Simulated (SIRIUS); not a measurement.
# Zr (Im-3m) in SIRIUS: a series of runs, part 2 of 2

SIRIUS 7.12.0. The steps go on from the part before.

### Step 4. Equation of state, PBEsol, 23.24 Å³/atom (volume scaled by 0.98)

Contents of sirius.json:

```json
{
  "control": {
    "processing_unit": "cpu",
    "std_evp_solver_name": "lapack",
    "gen_evp_solver_name": "lapack",
    "verbosity": 2,
    "print_forces": false,
    "ortho_rf": true,
    "use_second_variation": true,
    "rmt_max": 3.0,
    "num_bands_to_print": 14,
    "save_wf": true
  },
  "parameters": {
    "electronic_structure_method": "full_potential_lapwlo",
    "xc_functionals": ["XC_GGA_X_PBE_SOL", "XC_GGA_C_PBE_SOL"],
    "core_relativity": "dirac",
    "valence_relativity": "iora",
    "num_fv_states": 14,
    "smearing": "fermi_dirac",
    "smearing_width": 0.0018374661,
    "pw_cutoff": 20,
    "gk_cutoff": 3.46,
    "lmax_apw": 10,
    "lmax_rho": 8,
    "lmax_pot": 8,
    "num_mag_dims": 0,
    "auto_rmt": 0,
    "ngridk": [10, 10, 10],
    "shiftk": [0, 0, 0],
    "num_dft_iter": 80,
    "energy_tol": 1e-07,
    "density_tol": 1e-05,
    "use_symmetry": true
  },
  "settings": {"tol_ne": 1e-10},
  "iterative_solver": {"type": "exact"},
  "mixer": {"type": "anderson", "beta": 0.5, "max_history": 8},
  "unit_cell": {
    "lattice_vectors": [
      [-3.3974478605, 3.3974478605, 3.3974478605],
      [3.3974478605, -3.3974478605, 3.3974478605],
      [3.3974478605, 3.3974478605, -3.3974478605]
    ],
    "atom_types": ["Zr"],
    "atom_files": {"Zr": "Zr.json"},
    "atoms": {"Zr": [[0.0, 0.0, 0.0]]}
  }
}
```

Contents of Zr.json:

```json
{
  "name": "zirconium",
  "symbol": "Zr",
  "number": 40,
  "mass": 91.224,
  "rmin": 1e-06,
  "rmt": 2.54,
  "nrmt": 800,
  "rinf": 17.42,
  "core": "1s2s2p3s3p3d",
  "valence": [
    {"basis": [{"enu": 0.11, "dme": 0, "n": 0, "auto": 0}, {"enu": 0.11, "dme": 1, "n": 0, "auto": 0}]},
    {"l": 0, "n": 1, "basis": [{"enu": 0.21, "dme": 0, "n": 0, "auto": 0}]},
    {"l": 1, "n": 2, "basis": [{"enu": 0.21, "dme": 0, "n": 0, "auto": 0}]},
    {"l": 2, "n": 3, "basis": [{"enu": 0.21, "dme": 0, "n": 0, "auto": 0}]},
    {"l": 3, "n": 4, "basis": [{"enu": 0.21, "dme": 0, "n": 0, "auto": 0}]}
  ],
  "lo": [
    {"l": 0, "basis": [{"enu": 0.21, "dme": 0, "n": 0, "auto": 0}, {"enu": 0.21, "dme": 1, "n": 0, "auto": 0}]},
    {
      "l": 0,
      "basis": [{"enu": -1.6512, "dme": 0, "n": 4, "auto": 1}, {"enu": -1.6512, "dme": 1, "n": 4, "auto": 1}]
    },
    {
      "l": 0,
      "basis": [{"enu": -1.6512, "dme": 1, "n": 4, "auto": 1}, {"enu": 0.21, "dme": 0, "n": 0, "auto": 0}]
    },
    {"l": 0, "basis": [{"enu": 0.21, "dme": 0, "n": 0, "auto": 0}, {"enu": 2.69, "dme": 0, "n": 0, "auto": 0}]},
    {"l": 1, "basis": [{"enu": 0.21, "dme": 0, "n": 0, "auto": 0}, {"enu": 0.21, "dme": 1, "n": 0, "auto": 0}]},
    {
      "l": 1,
      "basis": [{"enu": -0.8459, "dme": 0, "n": 4, "auto": 1}, {"enu": -0.8459, "dme": 1, "n": 4, "auto": 1}]
    },
    {
      "l": 1,
      "basis": [{"enu": -0.8459, "dme": 1, "n": 4, "auto": 1}, {"enu": 0.21, "dme": 0, "n": 0, "auto": 0}]
    },
    {"l": 1, "basis": [{"enu": 0.21, "dme": 0, "n": 0, "auto": 0}, {"enu": 3.062, "dme": 0, "n": 0, "auto": 0}]},
    {"l": 2, "basis": [{"enu": 0.21, "dme": 0, "n": 0, "auto": 0}, {"enu": 0.21, "dme": 1, "n": 0, "auto": 0}]},
    {"l": 2, "basis": [{"enu": 0.21, "dme": 1, "n": 0, "auto": 0}, {"enu": 0.21, "dme": 2, "n": 0, "auto": 0}]},
    {"l": 2, "basis": [{"enu": 0.21, "dme": 0, "n": 0, "auto": 0}, {"enu": 2.628, "dme": 0, "n": 0, "auto": 0}]},
    {"l": 3, "basis": [{"enu": 0.21, "dme": 0, "n": 0, "auto": 0}, {"enu": 0.21, "dme": 1, "n": 0, "auto": 0}]},
    {"l": 3, "basis": [{"enu": 0.21, "dme": 0, "n": 0, "auto": 0}, {"enu": 2.907, "dme": 0, "n": 0, "auto": 0}]}
  ],
  "free_atom": [... radial grid and density of the free atom, the start of the SCF ...]
}
```

Contents of sirius_start.json:

```json
{
  "control": {
    "processing_unit": "cpu",
    "std_evp_solver_name": "lapack",
    "gen_evp_solver_name": "lapack",
    "verbosity": 1,
    "print_forces": false,
    "ortho_rf": true,
    "use_second_variation": true,
    "rmt_max": 3.0,
    "num_bands_to_print": 14,
    "save_wf": false
  },
  "parameters": {
    "electronic_structure_method": "full_potential_lapwlo",
    "xc_functionals": ["XC_LDA_X", "XC_LDA_C_PW"],
    "core_relativity": "dirac",
    "valence_relativity": "iora",
    "num_fv_states": 14,
    "smearing": "fermi_dirac",
    "smearing_width": 0.0055123983,
    "pw_cutoff": 20,
    "gk_cutoff": 2.77,
    "lmax_apw": 10,
    "lmax_rho": 8,
    "lmax_pot": 8,
    "num_mag_dims": 0,
    "auto_rmt": 0,
    "ngridk": [4, 4, 4],
    "shiftk": [0, 0, 0],
    "num_dft_iter": 30,
    "energy_tol": 0.01,
    "density_tol": 0.05,
    "use_symmetry": true
  },
  "settings": {"tol_ne": 1e-10},
  "iterative_solver": {"type": "exact"},
  "mixer": {"type": "anderson", "beta": 0.5, "max_history": 8},
  "unit_cell": {
    "lattice_vectors": [
      [-3.3974478605, 3.3974478605, 3.3974478605],
      [3.3974478605, -3.3974478605, 3.3974478605],
      [3.3974478605, 3.3974478605, -3.3974478605]
    ],
    "atom_types": ["Zr"],
    "atom_files": {"Zr": "Zr.json"},
    "atoms": {"Zr": [[0.0, 0.0, 0.0]]}
  }
}
```

Command:

```
$ OMP_NUM_THREADS=1 sirius.scf --input=sirius_start.json --output=start.json
$ OMP_NUM_THREADS=1 sirius.scf --input=sirius.json --output=output.json --task=1
```

Run time: 21 s. Hardware: 1 thread of Arm Neoverse V1, shared host; peak memory 0.31 GiB.

Results (log left out):

- Free energy: -97884.3783 eV
- Band gap on the k mesh: none (metal or under the smearing width)
- All electrons inside the program's atomic spheres: Zr 37.84 (radii Zr 2.54 bohr)

### Step 5. Equation of state, PBEsol, 23.72 Å³/atom

sirius.json, as its differences from that of step 4:

```diff
@@ -40,5 +40,5 @@
     "lattice_vectors": [
-      [-3.3974478605, 3.3974478605, 3.3974478605],
-      [3.3974478605, -3.3974478605, 3.3974478605],
-      [3.3974478605, 3.3974478605, -3.3974478605]
+      [-3.4204042856, 3.4204042856, 3.4204042856],
+      [3.4204042856, -3.4204042856, 3.4204042856],
+      [3.4204042856, 3.4204042856, -3.4204042856]
     ],
```

Contents of Zr.json:

```json
{
  "name": "zirconium",
  "symbol": "Zr",
  "number": 40,
  "mass": 91.224,
  "rmin": 1e-06,
  "rmt": 2.54,
  "nrmt": 800,
  "rinf": 17.42,
  "core": "1s2s2p3s3p3d",
  "valence": [
    {"basis": [{"enu": 0.1, "dme": 0, "n": 0, "auto": 0}, {"enu": 0.1, "dme": 1, "n": 0, "auto": 0}]},
    {"l": 0, "n": 1, "basis": [{"enu": 0.2, "dme": 0, "n": 0, "auto": 0}]},
    {"l": 1, "n": 2, "basis": [{"enu": 0.2, "dme": 0, "n": 0, "auto": 0}]},
    {"l": 2, "n": 3, "basis": [{"enu": 0.2, "dme": 0, "n": 0, "auto": 0}]},
    {"l": 3, "n": 4, "basis": [{"enu": 0.2, "dme": 0, "n": 0, "auto": 0}]}
  ],
  "lo": [
    {"l": 0, "basis": [{"enu": 0.2, "dme": 0, "n": 0, "auto": 0}, {"enu": 0.2, "dme": 1, "n": 0, "auto": 0}]},
    {
      "l": 0,
      "basis": [{"enu": -1.6612, "dme": 0, "n": 4, "auto": 1}, {"enu": -1.6612, "dme": 1, "n": 4, "auto": 1}]
    },
    {"l": 0, "basis": [{"enu": -1.6612, "dme": 1, "n": 4, "auto": 1}, {"enu": 0.2, "dme": 0, "n": 0, "auto": 0}]},
    {"l": 0, "basis": [{"enu": 0.2, "dme": 0, "n": 0, "auto": 0}, {"enu": 2.68, "dme": 0, "n": 0, "auto": 0}]},
    {"l": 1, "basis": [{"enu": 0.2, "dme": 0, "n": 0, "auto": 0}, {"enu": 0.2, "dme": 1, "n": 0, "auto": 0}]},
    {
      "l": 1,
      "basis": [{"enu": -0.8559, "dme": 0, "n": 4, "auto": 1}, {"enu": -0.8559, "dme": 1, "n": 4, "auto": 1}]
    },
    {"l": 1, "basis": [{"enu": -0.8559, "dme": 1, "n": 4, "auto": 1}, {"enu": 0.2, "dme": 0, "n": 0, "auto": 0}]},
    {"l": 1, "basis": [{"enu": 0.2, "dme": 0, "n": 0, "auto": 0}, {"enu": 3.052, "dme": 0, "n": 0, "auto": 0}]},
    {"l": 2, "basis": [{"enu": 0.2, "dme": 0, "n": 0, "auto": 0}, {"enu": 0.2, "dme": 1, "n": 0, "auto": 0}]},
    {"l": 2, "basis": [{"enu": 0.2, "dme": 1, "n": 0, "auto": 0}, {"enu": 0.2, "dme": 2, "n": 0, "auto": 0}]},
    {"l": 2, "basis": [{"enu": 0.2, "dme": 0, "n": 0, "auto": 0}, {"enu": 2.618, "dme": 0, "n": 0, "auto": 0}]},
    {"l": 3, "basis": [{"enu": 0.2, "dme": 0, "n": 0, "auto": 0}, {"enu": 0.2, "dme": 1, "n": 0, "auto": 0}]},
    {"l": 3, "basis": [{"enu": 0.2, "dme": 0, "n": 0, "auto": 0}, {"enu": 2.897, "dme": 0, "n": 0, "auto": 0}]}
  ],
  "free_atom": [... radial grid and density of the free atom, the start of the SCF ...]
}
```

sirius_start.json, as its differences from that of step 4:

```diff
@@ -40,5 +40,5 @@
     "lattice_vectors": [
-      [-3.3974478605, 3.3974478605, 3.3974478605],
-      [3.3974478605, -3.3974478605, 3.3974478605],
-      [3.3974478605, 3.3974478605, -3.3974478605]
+      [-3.4204042856, 3.4204042856, 3.4204042856],
+      [3.4204042856, -3.4204042856, 3.4204042856],
+      [3.4204042856, 3.4204042856, -3.4204042856]
     ],
```

Command:

```
$ OMP_NUM_THREADS=1 sirius.scf --input=sirius_start.json --output=start.json
$ OMP_NUM_THREADS=1 sirius.scf --input=sirius.json --output=output.json --task=1
```

It took 21 s on 1 thread of Arm Neoverse V1, shared host; peak memory 0.31 GiB.

It converged, with:

| Property | Result |
| --- | --- |
| Free energy | -97884.3596 eV |
| Band gap on the k mesh | none (metal or under the smearing width) |
| All electrons inside the program's atomic spheres | Zr 37.81 (radii Zr 2.54 bohr) |

### Step 6. Equation of state, PBEsol, 24.19 Å³/atom (volume scaled by 1.02)

sirius.json, as its differences from that of step 5:

```diff
@@ -40,5 +40,5 @@
     "lattice_vectors": [
-      [-3.4204042856, 3.4204042856, 3.4204042856],
-      [3.4204042856, -3.4204042856, 3.4204042856],
-      [3.4204042856, 3.4204042856, -3.4204042856]
+      [-3.4430566297, 3.4430566297, 3.4430566297],
+      [3.4430566297, -3.4430566297, 3.4430566297],
+      [3.4430566297, 3.4430566297, -3.4430566297]
     ],
```

Zr.json is that of step 5.

sirius_start.json, as its differences from that of step 5:

```diff
@@ -40,5 +40,5 @@
     "lattice_vectors": [
-      [-3.4204042856, 3.4204042856, 3.4204042856],
-      [3.4204042856, -3.4204042856, 3.4204042856],
-      [3.4204042856, 3.4204042856, -3.4204042856]
+      [-3.4430566297, 3.4430566297, 3.4430566297],
+      [3.4430566297, -3.4430566297, 3.4430566297],
+      [3.4430566297, 3.4430566297, -3.4430566297]
     ],
```

Potentials or basis: all-electron FP-LAPW, apw+lo standard.

Command:

```
$ OMP_NUM_THREADS=1 sirius.scf --input=sirius_start.json --output=start.json
$ OMP_NUM_THREADS=1 sirius.scf --input=sirius.json --output=output.json --task=1
```

It took 21 s on 1 thread of Arm Neoverse V1, shared host; peak memory 0.31 GiB.

It converged, with:

- Free energy: -97884.3367 eV
- Band gap on the k mesh: none (metal or under the smearing width)
- All electrons inside the program's atomic spheres: Zr 37.79 (radii Zr 2.54 bohr)

### Step 7. Equation of state, PBEsol, 24.67 Å³/atom (volume scaled by 1.04)

sirius.json, as its differences from that of step 6:

```diff
@@ -40,5 +40,5 @@
     "lattice_vectors": [
-      [-3.4430566297, 3.4430566297, 3.4430566297],
-      [3.4430566297, -3.4430566297, 3.4430566297],
-      [3.4430566297, 3.4430566297, -3.4430566297]
+      [-3.4654147668, 3.4654147668, 3.4654147668],
+      [3.4654147668, -3.4654147668, 3.4654147668],
+      [3.4654147668, 3.4654147668, -3.4654147668]
     ],
```

Contents of Zr.json:

```json
{
  "name": "zirconium",
  "symbol": "Zr",
  "number": 40,
  "mass": 91.224,
  "rmin": 1e-06,
  "rmt": 2.54,
  "nrmt": 800,
  "rinf": 17.42,
  "core": "1s2s2p3s3p3d",
  "valence": [
    {"basis": [{"enu": 0.09, "dme": 0, "n": 0, "auto": 0}, {"enu": 0.09, "dme": 1, "n": 0, "auto": 0}]},
    {"l": 0, "n": 1, "basis": [{"enu": 0.19, "dme": 0, "n": 0, "auto": 0}]},
    {"l": 1, "n": 2, "basis": [{"enu": 0.19, "dme": 0, "n": 0, "auto": 0}]},
    {"l": 2, "n": 3, "basis": [{"enu": 0.19, "dme": 0, "n": 0, "auto": 0}]},
    {"l": 3, "n": 4, "basis": [{"enu": 0.19, "dme": 0, "n": 0, "auto": 0}]}
  ],
  "lo": [
    {"l": 0, "basis": [{"enu": 0.19, "dme": 0, "n": 0, "auto": 0}, {"enu": 0.19, "dme": 1, "n": 0, "auto": 0}]},
    {
      "l": 0,
      "basis": [{"enu": -1.6712, "dme": 0, "n": 4, "auto": 1}, {"enu": -1.6712, "dme": 1, "n": 4, "auto": 1}]
    },
    {
      "l": 0,
      "basis": [{"enu": -1.6712, "dme": 1, "n": 4, "auto": 1}, {"enu": 0.19, "dme": 0, "n": 0, "auto": 0}]
    },
    {"l": 0, "basis": [{"enu": 0.19, "dme": 0, "n": 0, "auto": 0}, {"enu": 2.67, "dme": 0, "n": 0, "auto": 0}]},
    {"l": 1, "basis": [{"enu": 0.19, "dme": 0, "n": 0, "auto": 0}, {"enu": 0.19, "dme": 1, "n": 0, "auto": 0}]},
    {
      "l": 1,
      "basis": [{"enu": -0.8659, "dme": 0, "n": 4, "auto": 1}, {"enu": -0.8659, "dme": 1, "n": 4, "auto": 1}]
    },
    {
      "l": 1,
      "basis": [{"enu": -0.8659, "dme": 1, "n": 4, "auto": 1}, {"enu": 0.19, "dme": 0, "n": 0, "auto": 0}]
    },
    {"l": 1, "basis": [{"enu": 0.19, "dme": 0, "n": 0, "auto": 0}, {"enu": 3.042, "dme": 0, "n": 0, "auto": 0}]},
    {"l": 2, "basis": [{"enu": 0.19, "dme": 0, "n": 0, "auto": 0}, {"enu": 0.19, "dme": 1, "n": 0, "auto": 0}]},
    {"l": 2, "basis": [{"enu": 0.19, "dme": 1, "n": 0, "auto": 0}, {"enu": 0.19, "dme": 2, "n": 0, "auto": 0}]},
    {"l": 2, "basis": [{"enu": 0.19, "dme": 0, "n": 0, "auto": 0}, {"enu": 2.608, "dme": 0, "n": 0, "auto": 0}]},
    {"l": 3, "basis": [{"enu": 0.19, "dme": 0, "n": 0, "auto": 0}, {"enu": 0.19, "dme": 1, "n": 0, "auto": 0}]},
    {"l": 3, "basis": [{"enu": 0.19, "dme": 0, "n": 0, "auto": 0}, {"enu": 2.887, "dme": 0, "n": 0, "auto": 0}]}
  ],
  "free_atom": [... radial grid and density of the free atom, the start of the SCF ...]
}
```

sirius_start.json, as its differences from that of step 6:

```diff
@@ -40,5 +40,5 @@
     "lattice_vectors": [
-      [-3.4430566297, 3.4430566297, 3.4430566297],
-      [3.4430566297, -3.4430566297, 3.4430566297],
-      [3.4430566297, 3.4430566297, -3.4430566297]
+      [-3.4654147668, 3.4654147668, 3.4654147668],
+      [3.4654147668, -3.4654147668, 3.4654147668],
+      [3.4654147668, 3.4654147668, -3.4654147668]
     ],
```

Command:

```
$ OMP_NUM_THREADS=1 sirius.scf --input=sirius_start.json --output=start.json
$ OMP_NUM_THREADS=1 sirius.scf --input=sirius.json --output=output.json --task=1
```

It took 22 s on 1 thread of Arm Neoverse V1, shared host; peak memory 0.32 GiB.

The run converged. Its results:

```
Free energy                                       : -97884.3104 eV
Band gap on the k mesh                            : none (metal or under the smearing width)
All electrons inside the program's atomic spheres : Zr 37.76 (radii Zr 2.54 bohr)
```

### Step 8. Equation of state, PBEsol, 25.14 Å³/atom (volume scaled by 1.06)

sirius.json, as its differences from that of step 7:

```diff
@@ -40,5 +40,5 @@
     "lattice_vectors": [
-      [-3.4654147668, 3.4654147668, 3.4654147668],
-      [3.4654147668, -3.4654147668, 3.4654147668],
-      [3.4654147668, 3.4654147668, -3.4654147668]
+      [-3.4874880675, 3.4874880675, 3.4874880675],
+      [3.4874880675, -3.4874880675, 3.4874880675],
+      [3.4874880675, 3.4874880675, -3.4874880675]
     ],
```

Contents of Zr.json:

```json
{
  "name": "zirconium",
  "symbol": "Zr",
  "number": 40,
  "mass": 91.224,
  "rmin": 1e-06,
  "rmt": 2.54,
  "nrmt": 800,
  "rinf": 17.42,
  "core": "1s2s2p3s3p3d",
  "valence": [
    {"basis": [{"enu": 0.08, "dme": 0, "n": 0, "auto": 0}, {"enu": 0.08, "dme": 1, "n": 0, "auto": 0}]},
    {"l": 0, "n": 1, "basis": [{"enu": 0.18, "dme": 0, "n": 0, "auto": 0}]},
    {"l": 1, "n": 2, "basis": [{"enu": 0.18, "dme": 0, "n": 0, "auto": 0}]},
    {"l": 2, "n": 3, "basis": [{"enu": 0.18, "dme": 0, "n": 0, "auto": 0}]},
    {"l": 3, "n": 4, "basis": [{"enu": 0.18, "dme": 0, "n": 0, "auto": 0}]}
  ],
  "lo": [
    {"l": 0, "basis": [{"enu": 0.18, "dme": 0, "n": 0, "auto": 0}, {"enu": 0.18, "dme": 1, "n": 0, "auto": 0}]},
    {
      "l": 0,
      "basis": [{"enu": -1.6812, "dme": 0, "n": 4, "auto": 1}, {"enu": -1.6812, "dme": 1, "n": 4, "auto": 1}]
    },
    {
      "l": 0,
      "basis": [{"enu": -1.6812, "dme": 1, "n": 4, "auto": 1}, {"enu": 0.18, "dme": 0, "n": 0, "auto": 0}]
    },
    {"l": 0, "basis": [{"enu": 0.18, "dme": 0, "n": 0, "auto": 0}, {"enu": 2.66, "dme": 0, "n": 0, "auto": 0}]},
    {"l": 1, "basis": [{"enu": 0.18, "dme": 0, "n": 0, "auto": 0}, {"enu": 0.18, "dme": 1, "n": 0, "auto": 0}]},
    {
      "l": 1,
      "basis": [{"enu": -0.8759, "dme": 0, "n": 4, "auto": 1}, {"enu": -0.8759, "dme": 1, "n": 4, "auto": 1}]
    },
    {
      "l": 1,
      "basis": [{"enu": -0.8759, "dme": 1, "n": 4, "auto": 1}, {"enu": 0.18, "dme": 0, "n": 0, "auto": 0}]
    },
    {"l": 1, "basis": [{"enu": 0.18, "dme": 0, "n": 0, "auto": 0}, {"enu": 3.032, "dme": 0, "n": 0, "auto": 0}]},
    {"l": 2, "basis": [{"enu": 0.18, "dme": 0, "n": 0, "auto": 0}, {"enu": 0.18, "dme": 1, "n": 0, "auto": 0}]},
    {"l": 2, "basis": [{"enu": 0.18, "dme": 1, "n": 0, "auto": 0}, {"enu": 0.18, "dme": 2, "n": 0, "auto": 0}]},
    {"l": 2, "basis": [{"enu": 0.18, "dme": 0, "n": 0, "auto": 0}, {"enu": 2.598, "dme": 0, "n": 0, "auto": 0}]},
    {"l": 3, "basis": [{"enu": 0.18, "dme": 0, "n": 0, "auto": 0}, {"enu": 0.18, "dme": 1, "n": 0, "auto": 0}]},
    {"l": 3, "basis": [{"enu": 0.18, "dme": 0, "n": 0, "auto": 0}, {"enu": 2.877, "dme": 0, "n": 0, "auto": 0}]}
  ],
  "free_atom": [... radial grid and density of the free atom, the start of the SCF ...]
}
```

sirius_start.json, as its differences from that of step 7:

```diff
@@ -40,5 +40,5 @@
     "lattice_vectors": [
-      [-3.4654147668, 3.4654147668, 3.4654147668],
-      [3.4654147668, -3.4654147668, 3.4654147668],
-      [3.4654147668, 3.4654147668, -3.4654147668]
+      [-3.4874880675, 3.4874880675, 3.4874880675],
+      [3.4874880675, -3.4874880675, 3.4874880675],
+      [3.4874880675, 3.4874880675, -3.4874880675]
     ],
```

Command:

```
$ OMP_NUM_THREADS=1 sirius.scf --input=sirius_start.json --output=start.json
$ OMP_NUM_THREADS=1 sirius.scf --input=sirius.json --output=output.json --task=1
```

Run time: 22 s. Hardware: 1 thread of Arm Neoverse V1, shared host; peak memory 0.32 GiB.

It converged, with:

- Free energy: -97884.2806 eV
- Band gap on the k mesh: none (metal or under the smearing width)
- All electrons inside the program's atomic spheres: Zr 37.74 (radii Zr 2.54 bohr)

### Step 9. Equation of state, PBEsol

Potentials or basis: all-electron FP-LAPW, apw+lo standard.

This step only gathers the single runs of the series.

What came out:

```yaml
Equilibrium_volume: "21.70 Å³/atom (rough: see the caveat)"
Bulk_modulus: 91 GPa (rough)
```

Energy against volume, from the lowest point:
```
volume (Å³/atom)  energy (meV/atom)
          22.296               0.00
          22.770               9.58
          23.245              23.84
          23.719              42.56
          24.193              65.42
          24.668              91.72
          25.142             121.52
```

Caveat: the minimum lies near or beyond the end of the volumes run.
